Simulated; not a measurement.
## ThH2, a database entry at a rescaled volume

```
Th H
1.0
    -2.03286    2.03286    2.49397
     2.03286   -2.03286    2.49397
     2.03286    2.03286   -2.49397
Th H
1 2
Direct
  0.00000 0.00000 0.00000
  0.75000 0.25000 0.50000
  0.25000 0.75000 0.50000
```

The numbers come from plane-wave PAW DFT: PBE, no spin polarisation, 420 eV, 12×12×12 Γ-centred k points, fermi-dirac occupations (width 0.1 eV). Nothing was relaxed.

**Question.** What do density and ELF say about some of the short contacts?

**Answer.** Th–H at 2.38 Å: least valence density 0.27 e/Å³ and ELF 0.24 there. H–H at 2.49 Å: least valence density 0.11 e/Å³ and ELF 0.11 there. Both are smooth PAW fields, read partly inside the augmentation spheres.

**Question.** Is the cell too large or too small?

**Answer.** The pressure is -1.1 GPa (compression positive), so with the atoms held at these fractions the cell would first shrink.

**Question.** Which element gives electrons and which takes them?

**Answer.** Bader charges in e: Th +1.49, H -0.75. In the mean Th gives up most and H takes most.

**Question.** What happens at the Fermi level?

**Answer.** It is a metal, with about 0.88 states/eV a cell as the mean within 0.25 eV of the Fermi level, mostly Th d (67 %) and Th f (27 %).

Origin: a database entry at a rescaled volume.

Time and hardware: the run behind this (3 atoms in its input) took 27 s of wall time on one thread (processor not recorded). The program was a development build.
